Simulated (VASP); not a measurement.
# ZrO2 (Fm-3m) in VASP: a series of runs, part 2 of 2

VASP 6.6.1. Earlier steps stand in the parts before.

**3. Band structure, r2SCAN**

File INCAR:

```
ALGO = Normal
EDIFF = 1E-7
ENCUT = 520
ISIF = 2
ISMEAR = 0
LASPH = True
LCHARG = False
LMAXMIX = 4
LMIXTAU = True
LREAL = False
LWAVE = False
METAGGA = R2SCAN
NELM = 60
PREC = Accurate
SIGMA = 0.02
```

File KPOINTS:

```
k-points
0
Gamma
  8 8 8
```

File POSCAR:

```
ZrO2
1.0
    0.0000000000      2.5328900000      2.5328900000
    2.5328900000      0.0000000000      2.5328900000
    2.5328900000      2.5328900000      0.0000000000
Zr O
1 2
Direct
    0.0000000000      0.0000000000      0.0000000000
    0.2500000000      0.2500000000      0.2500000000
    0.7500000000      0.7500000000      0.7500000000
```

File KPOINTS_OPT:

```
path GXWKGLUWLK,UX
10
line-mode
reciprocal
 0.0000000000  0.0000000000  0.0000000000  G
 0.5000000000  0.0000000000  0.5000000000  X

 0.5000000000  0.0000000000  0.5000000000  X
 0.5000000000  0.2500000000  0.7500000000  W

 0.5000000000  0.2500000000  0.7500000000  W
 0.3750000000  0.3750000000  0.7500000000  K

 0.3750000000  0.3750000000  0.7500000000  K
 0.0000000000  0.0000000000  0.0000000000  G

 0.0000000000  0.0000000000  0.0000000000  G
 0.5000000000  0.5000000000  0.5000000000  L

 0.5000000000  0.5000000000  0.5000000000  L
 0.6250000000  0.2500000000  0.6250000000  U

 0.6250000000  0.2500000000  0.6250000000  U
 0.5000000000  0.2500000000  0.7500000000  W

 0.5000000000  0.2500000000  0.7500000000  W
 0.5000000000  0.5000000000  0.5000000000  L

 0.5000000000  0.5000000000  0.5000000000  L
 0.3750000000  0.3750000000  0.7500000000  K

 0.6250000000  0.2500000000  0.6250000000  U
 0.5000000000  0.0000000000  0.5000000000  X
```

Potentials or basis: VASP PAW PBE potentials, release 64 (Zr_sv, O).

Run with:

```console
$ cat potpaw_PBE.64/Zr_sv/POTCAR potpaw_PBE.64/O/POTCAR > POTCAR
$ mpirun -np 1 vasp_std > vasp.out
```

OUTCAR:

```text
EDIFF = 1E-7
   ENCUT = 520
   ISIF = 2
   ISMEAR = 0
   LASPH = True
   LREAL = False
   METAGGA = R2SCAN
   NELM = 60
   PREC = Accurate

 ion  position               nearest neighbor table
   1  0.000  0.000  0.000-   3 2.19   3 2.19   3 2.19   2 2.19   3 2.19   2 2.19   2 2.19   2 2.19

   2  0.250  0.250  0.250-   1 2.19   1 2.19   1 2.19   1 2.19
   3  0.750  0.750  0.750-   1 2.19   1 2.19   1 2.19   1 2.19

  LATTYP: Found a face centered cubic cell.
 ALAT       =     5.0657800000

  Lattice vectors:

 A1 = (   0.0000000000,   2.5328900000,   2.5328900000)
 A2 = (   2.5328900000,   0.0000000000,   2.5328900000)
 A3 = (   2.5328900000,   2.5328900000,   0.0000000000)

Analysis of symmetry for initial positions (statically):
=====================================================================
 Subroutine PRICEL returns:
 Original cell was already a primitive cell.

 Routine SETGRP: Setting up the symmetry group for a
 face centered cubic supercell.

 Subroutine GETGRP returns: Found 48 space group operations
 (whereof 48 operations were pure point group operations)
[... 168 lines left out ...]

 val. band max:        7.0767424989   @ k =   0.5000   0.5000   0.0000
 cond. band min:      10.9914196677   @ k =   0.0000   0.0000   0.0000
 fundamental gap:      3.9146771689
 Fermi energy:         7.3331029101

 k-point     1 :       0.0000    0.0000    0.0000
  band No.  band energies     occupation
      1     -42.4391      2.00000
      2     -19.5350      2.00000
      3     -19.5350      2.00000
      4     -19.5350      2.00000
      5     -12.1876      2.00000
      6      -9.6036      2.00000
[... 433 lines left out ...]
      3     -19.8475      2.00000
      4     -19.6528      2.00000
      5     -10.7983      2.00000
      6     -10.1327      2.00000
[... 8 lines left out ...]
     15      13.8922      0.00000
     16      15.0991      0.00000

 [... further k-points ...]

------------------------ aborting loop because EDIFF is reached ----------------------------------------

  FORCE on cell =-STRESS in cart. coord.  units (eV):
  Direction    XX          YY          ZZ          XY          YZ          ZX
  --------------------------------------------------------------------------------------
  -------------------------------------------------------------------------------------
  Total        0.8346714      0.8346714      0.8346714     -0.0000000      0.0000000     -0.0000000
  in kB       41.1478486     41.1478486     41.1478486     -0.0000000      0.0000000     -0.0000000
  external PRESSURE =      41.1478486 kB  Pullay stress =       0.0000000 kB

 VOLUME and BASIS-vectors are now :
 -----------------------------------------------------------------------------
  energy-cutoff  :      520.00
  volume of cell :       32.50
      direct lattice vectors                 reciprocal lattice vectors
     0.000000000  2.532890000  2.532890000    -0.197402967  0.197402967  0.197402967
     2.532890000  0.000000000  2.532890000     0.197402967 -0.197402967  0.197402967
     2.532890000  2.532890000  0.000000000     0.197402967  0.197402967 -0.197402967

 POSITION                                       TOTAL-FORCE (eV/Angst)
 -----------------------------------------------------------------------------------
      0.00000      0.00000      0.00000        -0.000000     -0.000000     -0.000000
      1.26645      1.26645      1.26645        -0.000000      0.000000     -0.000000
      3.79934      3.79934      3.79934         0.000000     -0.000000      0.000000
 -----------------------------------------------------------------------------------
    total drift:                                0.000000      0.000000      0.000000

  FREE ENERGIE OF THE ION-ELECTRON SYSTEM (eV)
  ---------------------------------------------------
  free  energy   TOTEN  =       -45.8489746424 eV

  energy  without entropy=      -45.8489746424  energy(sigma->0) =      -45.84897464
```

OSZICAR:

```text
N       E                     dE             d eps       ncg     rms          rms(c)
DAV:   1     0.173229215337E+03    0.17323E+03   -0.14937E+04   928   0.158E+03
DAV:   2    -0.536930526864E+02   -0.22692E+03   -0.22286E+03  1248   0.398E+02
DAV:   3    -0.616301719115E+02   -0.79371E+01   -0.79307E+01  1352   0.763E+01
[... 43 lines left out ...]
DAV:   8    -0.563082150523E+04   -0.90065E-07      968
       N       E                     dE             ncg
DAV:   1     0.141932754364E+05   -0.12381E+05      416
DAV:   2     0.114287137189E+05   -0.27646E+04      552
DAV:   3     0.113166896101E+05   -0.11202E+03      552
DAV:   4     0.113143017503E+05   -0.23879E+01      608
DAV:   5     0.113142450490E+05   -0.56701E-01      536
DAV:   6     0.113142442606E+05   -0.78832E-03      600
DAV:   7     0.113142442540E+05   -0.66719E-05      552
DAV:   8     0.113142442539E+05   -0.47674E-07      504
```

Wall time 1.9 min (1 thread of Intel Xeon Platinum 8559C (Emerald Rapids), shared host); peak memory 0.18 GiB.

What came out:

```yaml
Free_energy: -45.8490 eV
Pressure: 4.1 GPa
Band_gap_on_the_k_mesh: 3.91 eV, indirect (least direct gap 4.33 eV)
Band_gap_along_the_path: 3.91 eV, indirect (least direct gap 4.33 eV)
```

Levels at the corners of the path, in eV from the valence-band top:
```tsv
point	band 8	band 9	band 10	band 11	band 12	band 13	band 14	band 15	band 16
Γ	-5.40	-5.40	-0.55	-0.55	-0.55	3.91	3.91	7.29	10.15
X	-3.25	-3.25	-1.54	-1.54	0.00	4.33	5.33	6.52	7.95
X	-3.25	-3.25	-1.54	-1.54	0.00	4.33	5.33	6.52	7.95
W	-4.77	-2.45	-2.45	-1.40	-0.22	4.97	5.17	6.96	6.96
W	-4.77	-2.45	-2.45	-1.40	-0.22	4.97	5.17	6.96	6.96
K	-3.71	-3.16	-2.27	-1.23	-0.35	4.56	5.33	6.85	7.37
K	-3.71	-3.16	-2.27	-1.23	-0.35	4.56	5.33	6.85	7.37
Γ	-5.40	-5.40	-0.55	-0.55	-0.55	3.91	3.91	7.29	10.15
Γ	-5.40	-5.40	-0.55	-0.55	-0.55	3.91	3.91	7.29	10.15
L	-4.34	-2.62	-2.51	-1.69	-1.69	4.55	4.55	6.76	9.20
L	-4.34	-2.62	-2.51	-1.69	-1.69	4.55	4.55	6.76	9.20
U	-3.71	-3.16	-2.27	-1.23	-0.35	4.56	5.33	6.85	7.37
U	-3.71	-3.16	-2.27	-1.23	-0.35	4.56	5.33	6.85	7.37
W	-4.77	-2.45	-2.45	-1.40	-0.22	4.97	5.17	6.96	6.96
W	-4.77	-2.45	-2.45	-1.40	-0.22	4.97	5.17	6.96	6.96
L	-4.34	-2.62	-2.51	-1.69	-1.69	4.55	4.55	6.76	9.20
L	-4.34	-2.62	-2.51	-1.69	-1.69	4.55	4.55	6.76	9.20
K	-3.71	-3.16	-2.27	-1.23	-0.35	4.56	5.33	6.85	7.37
U	-3.71	-3.16	-2.27	-1.23	-0.35	4.56	5.33	6.85	7.37
X	-3.25	-3.25	-1.54	-1.54	0.00	4.33	5.33	6.52	7.95
```

Caveat: the PAW data sets were made with another functional, which shifts forces and pressure a little. r2SCAN opens gaps a little over a GGA but as a rule still falls short of measured ones.
